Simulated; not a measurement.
Wanted: the native input for a run.

```
Task                : relaxation of cell and atoms
Functional          : PBEsol
Potentials or basis : all-electron LAPW, scalar-relativistic
Basis error allowed : 0.002 eV/atom
k mesh              : 8 × 8 × 8
Occupations         : fermi-dirac, width 0.05 eV
Spin                : collinear spin, ferromagnetic start
Starting moments    : [0.0, 0.0, 1.0] μB
Target pressure     : 10 GPa
```

NiI2:

```
CELL_PARAMETERS angstrom
1.94600 1.12352 6.54467
-1.94600 1.12352 6.54467
0.00000 -2.24705 6.54467
ATOMIC_POSITIONS crystal
I 0.75000 0.75000 0.75000
I 0.25000 0.25000 0.25000
Ni 0.00000 0.00000 0.00000
```

The input as run:

input.yaml

```yaml
crystal:
  lattice:
    - [1.946, 1.1235236238, 6.5446666667]
    - [-1.946, 1.1235236238, 6.5446666667]
    - [0.0, -2.2470472477, 6.5446666667]
  atoms:
    - { symbol: I, position: [0.75, 0.75, 0.75] }
    - { symbol: I, position: [0.25, 0.25, 0.25] }
    - { symbol: Ni, position: [0.0, 0.0, 0.0], spin: 1.0 }
kpoints:
  mp_grid: { grid: [8, 8, 8] }
scf:
  occupations: { method: fermi_dirac, width: 0.05 }
hamiltonian:
  xc: pbesol
  pseudopotentials: { kind: all_electron, lapw: { basis_error: 0.002 } }
magnetization:
  spin_polarized: true
output:
  forces: true
  stress: true
relax:
  f_tol: 0.01
  max_steps: 60
  cell: { p_target: 10 }
```

Potentials or basis: all-electron LAPW, scalar-relativistic.

Run with:

```bash
$ dft run input.yaml --threads 4 --pin off --max-ram 12288MiB --backend cpu --events-out ev --progress --plain --runs-dir out
```

Results of the run:

```
Relaxed volume                                         : 21.49 Å³/atom
Relaxed cell                                           : a = 5.981 Å, b = 5.981 Å, c = 5.981 Å, α = 35.49°, β = 35.49°, γ = 35.49°
Space group after relaxing (to 0.05 Å)                 : R-3m (No. 166)
Energy change on relaxing (the enthalpy is what falls) : +83.3 meV/atom
Ionic steps                                            : 9
Pressure after relaxing                                : 10.0 GPa
Net moment                                             : 0.00 μB per cell
Absolute moment                                        : 0.00 μB per cell
```

Caveat: the volume moved by over 15 %; the starting moments weren't kept.

It took 100 s on 4 threads of Intel(R) Xeon(R) 6975P-C (Granite Rapids) (shared host), peak memory 0.88 GiB.
